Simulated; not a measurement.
## Zn8Sn8O23: course of a relaxation

These are results of an electronic-structure code, DFT PBE, scalar-relativistic, plane waves, PAW, not measurements. (420 eV cutoff, 2×2×2 k-mesh, shifted by half a step, Gaussian smearing of 0.01 eV, no spin polarisation)

What was changed: O vacancy (site f), charge +2, atoms relaxed at the host's cell.

In a supercell of 39 atoms the defect feels its periodic images.

Spin polarisation was left out.

Command:

```bash
dft run input.yaml --threads 4 --pin off --max-ram 10240MiB --backend cpu --events-out ev --progress --plain --runs-dir out
```

Input:

```yaml
crystal:
  lattice:
    - [-5.3716179633, -3.1013050771, 4.7593783794]
    - [5.3716179633, -3.1013050771, 4.7593783794]
    - [0.0, 6.2026101541, 4.7593783794]
  atoms:
    - { symbol: Zn, position: [0.3315606184, 0.3569877751, 0.3781098363] }
    - { symbol: Zn, position: [0.864846298, 0.8692404183, 0.365889065] }
    - { symbol: Zn, position: [0.8677908558, 0.3675954006, 0.8687967768] }
    - { symbol: Zn, position: [0.3690629169, 0.8643261079, 0.8631445313] }
    - { symbol: Zn, position: [0.6327042469, 0.635461655, 0.6345040666] }
    - { symbol: Zn, position: [0.1348501024, 0.1274068982, 0.645796159] }
    - { symbol: Zn, position: [0.13841814, 0.6388092287, 0.1305566626] }
    - { symbol: Zn, position: [0.6330028211, 0.1161420652, 0.1271028714] }
    - { symbol: Sn, position: [0.150501165, 0.1446982748, 0.1450292006] }
    - { symbol: Sn, position: [0.6512575399, 0.6471396825, 0.1474841165] }
    - { symbol: Sn, position: [0.6490480869, 0.1538956823, 0.6484303176] }
    - { symbol: Sn, position: [0.1504268421, 0.6516685282, 0.6511554804] }
    - { symbol: Sn, position: [0.8499358289, 0.8507232029, 0.8456539811] }
    - { symbol: Sn, position: [0.3509981162, 0.3536129036, 0.8528740913] }
    - { symbol: Sn, position: [0.352124833, 0.8505502508, 0.351274677] }
    - { symbol: Sn, position: [0.8639875356, 0.3488819748, 0.352815404] }
    - { symbol: O, position: [0.1031567977, 0.9036774034, 0.2484338093] }
    - { symbol: O, position: [0.1030464043, 0.4066481058, 0.7503699862] }
    - { symbol: O, position: [0.6035294784, 0.9092463256, 0.7462045183] }
    - { symbol: O, position: [0.2499899706, 0.6017050229, 0.4063995507] }
    - { symbol: O, position: [0.7401326847, 0.1136041591, 0.396157127] }
    - { symbol: O, position: [0.7479683537, 0.6025694674, 0.8978091451] }
    - { symbol: O, position: [0.2492903672, 0.1035105685, 0.9017055564] }
    - { symbol: O, position: [0.4054953035, 0.252205504, 0.604197478] }
    - { symbol: O, position: [0.9069725542, 0.7519044433, 0.5991669356] }
    - { symbol: O, position: [0.9025474208, 0.2486415129, 0.1055852957] }
    - { symbol: O, position: [0.4040175147, 0.7511423152, 0.1028234968] }
    - { symbol: O, position: [0.3973597626, 0.5976677493, 0.7549308178] }
    - { symbol: O, position: [0.8947936982, 0.0990171, 0.752053114] }
    - { symbol: O, position: [0.9015909965, 0.5907860919, 0.2509128172] }
    - { symbol: O, position: [0.3989862193, 0.0986982031, 0.2518352355] }
    - { symbol: O, position: [0.5975980898, 0.7518430997, 0.3970859649] }
    - { symbol: O, position: [0.0983666676, 0.2415996832, 0.4017929134] }
    - { symbol: O, position: [0.0942681211, 0.7550885801, 0.8963287274] }
    - { symbol: O, position: [0.5959467747, 0.2548779413, 0.902540317] }
    - { symbol: O, position: [0.7466333408, 0.4004263356, 0.5855722015] }
    - { symbol: O, position: [0.2550833553, 0.8970646063, 0.59535674] }
    - { symbol: O, position: [0.2548696513, 0.3956061046, 0.1018683063] }
    - { symbol: O, position: [0.7552161733, 0.8901647044, 0.0942426919] }
  host:
    lattice:
      - [2.6858089816, 1.5506525385, 4.7593783794]
      - [-2.6858089816, 1.5506525385, 4.7593783794]
      - [0.0, -3.1013050771, 4.7593783794]
    atoms:
      - { symbol: Zn, position: [0.3663585562, 0.3663585562, 0.3663585562] }
      - { symbol: Zn, position: [0.6336414438, 0.6336414438, 0.6336414438] }
      - { symbol: Sn, position: [0.1501688642, 0.1501688642, 0.1501688642] }
      - { symbol: Sn, position: [0.8498311358, 0.8498311358, 0.8498311358] }
      - { symbol: O, position: [0.0505505877, 0.4454694456, 0.7597792598] }
      - { symbol: O, position: [0.7597792598, 0.0505505877, 0.4454694456] }
      - { symbol: O, position: [0.4454694456, 0.7597792598, 0.0505505877] }
      - { symbol: O, position: [0.9494494123, 0.5545305544, 0.2402207402] }
      - { symbol: O, position: [0.5545305544, 0.2402207402, 0.9494494123] }
      - { symbol: O, position: [0.2402207402, 0.9494494123, 0.5545305544] }
total_charge: 2
basis:
  ecutwfc: 420
  xc_grid: 2
kpoints:
  mp_grid: { grid: [2, 2, 2], shift: [0.5, 0.5, 0.5] }
hamiltonian:
  xc: pbe
scf:
  occupations: { method: gaussian, width: 0.01 }
output:
  forces: true
  stress: false
  eigenvalues: true
  charged_corrections:
    defect_position: [0.60262435, 0.40516492, 0.24801002]
    epsilon: [[13.6397, 0.0, 0.0], [0.0, 13.6397, 0.0], [0.0, 0.0, 22.4588]]
  write_density: true
  write_potential: true
  elf: true
  volumetric_format: npy
relax:
  adjacent_minimum: "off"
  f_tol: 0.025
  max_steps: 45
```

F is the free energy.

Steps:

| step | F − F(1) (eV) | largest force component (eV/Å) |
| --- | --- | --- |
| 1 | 0.0000 | 1.667 |
| 2 | -0.4111 | 0.675 |
| 3 | -0.4960 | 0.258 |
| 4 | -0.5149 | 0.196 |
| 5 | -0.5324 | 0.062 |
| 6 | -0.5335 | 0.008 |

Relaxed structure:

```xyz
39
Lattice="-5.3716 -3.1013 4.7594 5.3716 -3.1013 4.7594 0.0000 6.2026 4.7594" Properties=species:S:1:pos:R:3 pbc="T T T"
Zn    0.1562    0.2623    5.0550
Zn    0.0555   -3.1240   10.1549
Zn   -2.6823    1.5882   10.0506
Zn    2.6361    1.5242    9.9484
Zn    0.0113   -0.0128    9.0539
Zn   -0.0737    3.2119    4.3609
Zn    2.7039   -1.5662    4.2660
Zn   -2.7433   -1.5411    4.1559
Sn   -0.0516   -0.0271    2.0735
Sn    0.0845   -3.2573    7.0333
Sn   -2.6351    1.5510    6.9194
Sn    2.6786    1.5574    6.9009
Sn    0.0045   -0.0929   12.1338
Sn    0.0284    3.1102    7.4314
Sn    2.6753   -1.5345    7.3580
Sn   -2.8400   -1.5298    7.4725
O     4.2737   -1.5918    5.9298
O     1.6365    3.0938    6.0015
O     1.6336   -0.0694   10.7595
O     1.9165   -0.1098    5.9197
O    -3.3470   -0.1706    5.9419
O    -0.7659    1.4085   10.7444
O    -0.8053    4.4880    5.9728
O    -0.8114    1.7236    6.0069
O    -0.8368   -1.4284   10.7207
O    -3.5163   -2.8886    5.9982
O     1.8051   -2.9578    5.9874
O     1.0731    1.5773    8.3224
O    -4.2602    1.5498    8.3127
O    -1.6435   -3.0135    8.1495
O    -1.6344    0.0250    3.5369
O     0.8123   -1.7190    8.2440
O     0.7051    1.4689    3.5070
O     3.5383    2.9274    8.3029
O    -1.8104    2.9526    8.3797
O    -1.8375    0.0610    8.2207
O     3.4372    0.1266    8.2884
O     0.7566   -1.3643    3.5835
O     0.7333   -4.6222    8.3868
```

The run converged. It took 94 s on 4 threads of Intel(R) Xeon(R) Platinum 8488C (Sapphire Rapids) (shared host), peak memory 2.2 GiB.